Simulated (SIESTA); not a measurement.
Crystal: SnS.

```xyz
2
Lattice="0.0000 2.9000 2.9000 2.9000 0.0000 2.9000 2.9000 2.9000 0.0000" Properties=species:S:1:pos:R:3 pbc="T T T"
Sn    2.9000    2.9000    2.9000
S     0.0000    0.0000    0.0000
```

Measurements of this composition are mostly on another form, of space group No. 62.

Base run:

* Program: SIESTA 5.4.2
* Functional: AM05
* Potentials or basis: PseudoDojo 0.4 standard (PBEsol files)
* Basis: DZP (energy shift 0.003 Ry; two zetas on semicore shells)
* Grid cutoff: 500 Ry
* Energy shift: 0.003 Ry
* k mesh: 8 × 8 × 8
* Occupations: fermi-dirac, width 0.05 eV
* Spin: no spin polarisation

Its results: pressure -0.5 GPa.

Q: The run is repeated on the same cell with these changes: functional from AM05 to LDA; potentials or basis from PseudoDojo 0.4 standard (PBEsol files) to PseudoDojo 0.4 standard (LDA files). What comes out?

A: Pressure -2.4 GPa.

Caveats: the basis of atomic orbitals isn't converged, which shifts pressures, moduli and gaps; the potentials were made for another functional, which shifts forces and pressure (some runs).

Wall time of the runs with 2 atoms in the input: AM05 band structure, 25 s on one thread of Arm Neoverse V2; LDA band structure, 30 s on one thread of Arm Neoverse V1. Launch command of the longer: `siesta SnS.fdf > SnS.out 2>&1`. The times give a sense of scale, and aren't a controlled comparison. The hosts were shared with other jobs.
